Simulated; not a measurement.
Sn₃Bi (Fm-3m), symmetry broken, then relaxed

These are results of DFT PBEsol, scalar-relativistic, plane waves, PAW, not measurements. Settings: plane waves to 420 eV, k-mesh 8×8×8 (Γ-centred), Gaussian smearing 0.15 eV. Spin–orbit coupling is left out, which can shift energies with elements as heavy as these. No spin polarisation. Energies are free energies at this smearing, counted from the undisturbed cell; pressure is positive in compression.

Reference structure (relaxed at this level; it needn't be the usual structure):

```xyz
4
Lattice="0.0000 3.7972 3.7972 3.7972 0.0000 3.7972 3.7972 3.7972 0.0000" Properties=species:S:1:pos:R:3 pbc="T T T"
Sn    0.0000    0.0000    0.0000
Sn    1.8986    1.8986    1.8986
Sn    5.6959    5.6959    5.6959
Bi    3.7972    3.7972    3.7972
```

The atoms are displaced (Å, in the unstrained cell):

```csv
atom,ux,uy,uz
Sn1,0.024,-0.040,0.121
Sn2,0.066,0.155,-0.003
Sn3,0.048,-0.039,0.081
Bi4,-0.138,-0.076,-0.199
```

The cell is strained by (0.0226, 0.0437, 0.0568, -0.0824, 0.0410, 0.0286) (xx, yy, zz, yz, xz, xy; engineering shear). Cell and atoms are then relaxed.

Task: Does the relaxation return to the undisturbed structure?

Result: No. It ends 8.0 meV/atom below it. The disturbance itself cost 109.5 meV/atom. The final space group reads I4/mmm (tolerance 0.05 Å) and the volume changes by -0.42 %.

Final structure:

```
Sn Bi
1.0
    -0.00589    3.92481    3.92164
     3.53786    0.00271    3.92597
     3.53940    3.92864    0.00347
Sn Bi
3 1
Direct
  0.00000 0.00000 0.99999
  0.25003 0.25009 0.24998
  0.74998 0.74993 0.75002
  0.50000 0.49998 0.50002
```

The relaxation, step by step (energy from the first step; small jumps at an unchanged geometry come where the plane waves are selected anew for the new cell):

```tsv
step	ΔE (meV/atom)	largest force component (eV/Å)	pressure (GPa)
1	0.0	0.522	-3.66
2	-88.0	0.294	-1.16
3	-103.6	0.106	1.83
4	-112.3	0.007	-0.09
5	-115.2	0.017	-0.01
6	-117.5	0.005	-0.04
7	-117.8	0.009	-0.08
8	-118.0	0.001	-0.02
9	-117.5	0.001	-0.03
```

Frames along the relaxation (Å, eV/Å):

```xyz
4
Lattice="0.132 3.807 3.856 3.961 -0.102 4.091 3.937 4.017 -0.079" Properties=species:S:1:pos:R:3:forces:R:3 pbc="T T T" step=1
Sn    0.027   -0.046    0.130    0.008   -0.041   -0.128
Sn    2.078    2.093    1.959   -0.342   -0.340   -0.282
Sn    6.073    5.748    5.990    0.023    0.072   -0.113
Bi    3.869    3.788    3.724    0.311    0.309    0.522
4
Lattice="0.077 3.763 3.800 3.826 -0.053 3.933 3.800 3.870 -0.029" Properties=species:S:1:pos:R:3:forces:R:3 pbc="T T T" step=2
Sn    0.011   -0.053    0.076    0.033    0.076   -0.084
Sn    1.938    1.988    1.898   -0.137   -0.209   -0.064
Sn    5.831    5.670    5.833   -0.092    0.013   -0.146
Bi    3.776    3.764    3.749    0.195    0.119    0.294
4
Lattice="-0.039 3.808 3.826 3.686 0.017 3.775 3.680 3.749 0.022" Properties=species:S:1:pos:R:3:forces:R:3 pbc="T T T" step=3
Sn    0.008   -0.015    0.014   -0.024    0.038   -0.058
Sn    1.809    1.905    1.895    0.081   -0.047    0.046
Sn    5.503    5.676    5.695   -0.014    0.012    0.106
Bi    3.672    3.795    3.830   -0.043   -0.003   -0.094
4
Lattice="-0.001 3.804 3.895 3.684 0.006 3.898 3.686 3.803 0.003" Properties=species:S:1:pos:R:3:forces:R:3 pbc="T T T" step=4
Sn    0.001   -0.002    0.000   -0.002    0.003    0.001
Sn    1.841    1.903    1.948    0.004    0.001    0.002
Sn    5.527    5.710    5.849   -0.002   -0.002   -0.007
Bi    3.684    3.807    3.897   -0.001   -0.002    0.004
4
Lattice="0.001 3.843 3.938 3.591 0.004 3.950 3.596 3.852 -0.001" Properties=species:S:1:pos:R:3:forces:R:3 pbc="T T T" step=5
Sn   -0.002    0.002   -0.003    0.003   -0.006    0.011
Sn    1.800    1.922    1.974   -0.009    0.009   -0.007
Sn    5.391    5.775    5.917    0.003   -0.004   -0.017
Bi    3.593    3.848    3.941    0.003    0.001    0.013
4
Lattice="-0.005 3.900 3.913 3.571 0.005 3.915 3.574 3.903 0.004" Properties=species:S:1:pos:R:3:forces:R:3 pbc="T T T" step=6
Sn   -0.001    0.000    0.000    0.001   -0.001    0.000
Sn    1.785    1.951    1.958    0.001    0.003    0.002
Sn    5.356    5.856    5.872   -0.003    0.000    0.003
Bi    3.570    3.904    3.917    0.000   -0.002   -0.005
4
Lattice="-0.004 3.931 3.919 3.532 0.000 3.928 3.535 3.940 0.000" Properties=species:S:1:pos:R:3:forces:R:3 pbc="T T T" step=7
Sn   -0.001    0.002   -0.003    0.003   -0.006    0.009
Sn    1.769    1.966    1.965   -0.008    0.006   -0.008
Sn    5.296    5.904    5.887    0.004   -0.002   -0.009
Bi    3.531    3.934    3.922    0.000    0.002    0.009
4
Lattice="-0.006 3.925 3.922 3.538 0.003 3.926 3.539 3.929 0.003" Properties=species:S:1:pos:R:3:forces:R:3 pbc="T T T" step=8
Sn    0.000    0.000    0.000    0.000    0.000    0.000
Sn    1.768    1.964    1.963   -0.001    0.000   -0.001
Sn    5.303    5.892    5.888    0.001    0.000    0.000
Bi    3.536    3.928    3.925    0.000    0.000    0.000
4
Lattice="-0.006 3.925 3.922 3.538 0.003 3.926 3.539 3.929 0.003" Properties=species:S:1:pos:R:3:forces:R:3 pbc="T T T" step=9
Sn    0.000    0.000    0.000    0.000    0.000    0.000
Sn    1.768    1.964    1.963   -0.001    0.000   -0.001
Sn    5.303    5.892    5.888    0.001    0.000    0.000
Bi    3.536    3.928    3.925    0.000    0.000    0.000
```

Cost: 3 runs of about 7.4 core-minutes in all, on Intel Xeon 6975P-C (Granite Rapids) (shared hosts).